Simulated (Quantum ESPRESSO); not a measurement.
## TiSe under changes of volume

One of the cells (26.120 Å³/atom); the others are scaled copies at fixed shape and fractional positions:

```
Se Ti
1.0
     4.17836    0.00000    0.00000
     0.00000    4.17836    0.00000
     0.00000    0.00000    5.98442
Se Ti
2 2
Direct
  0.00000 0.50000 0.76056
  0.50000 0.00000 0.23944
  0.00000 0.00000 0.00000
  0.50000 0.50000 0.00000
```

The cell comes from a database or a generator and needn't be the stable form of this composition.

```yaml
Program: Quantum ESPRESSO 7.5
Functional: PBE
Potentials_or_basis: SSSP 1.3 efficiency PBE
Cutoff: 748 eV
Density_cutoff: 5987 eV
k_mesh: 7 × 7 × 5
Occupations: fermi-dirac, width 0.05 eV
Spin: no spin polarisation
```

```csv
volume (Å³/atom),energy over the lowest point (meV/atom),pressure (GPa),largest force (eV/Å)
24.553,20.55,4.6,0.769
25.075,8.42,2.9,0.493
25.598,?,?,?
26.120,0.00,-0.1,0.002
26.642,2.66,-1.4,0.216
27.165,9.30,-2.6,0.418
27.687,19.50,-3.6,0.604
```

Q: What does the run at 25.598 Å³/atom give?

A: Energy over the lowest point 1.75 meV/atom; pressure 1.3 GPa; largest force 0.238 eV/Å.

Worked out: A Birch-Murnaghan fit of order 3 (a polynomial in V^(-2/3)) to the other rows has its minimum at 26.06 Å³/atom with B0 = V·E''(V) = 68 GPa and B' = 4.3 at fixed shape and positions, which overstates the stiffness. It gives 1.75 meV/atom at 25.598 Å³/atom, against the run's 1.75, and -dE/dV = 1.3 GPa, against 1.3.

Energies are extrapolated to zero smearing.

Caveats: this functional lacks dispersion, which binds the layers, so the pressure and a relaxed spacing across them are unreliable.

Run times: 7 timed runs behind this (PBE single point; inputs of 4 atoms) took 60 to 62 s of wall time each (median 61 s), on one thread of Intel Xeon 6975P-C (Granite Rapids). Launch command: `OMP_NUM_THREADS=1 pw.x -in pw.in > pw.out`. The hosts were shared with other jobs.
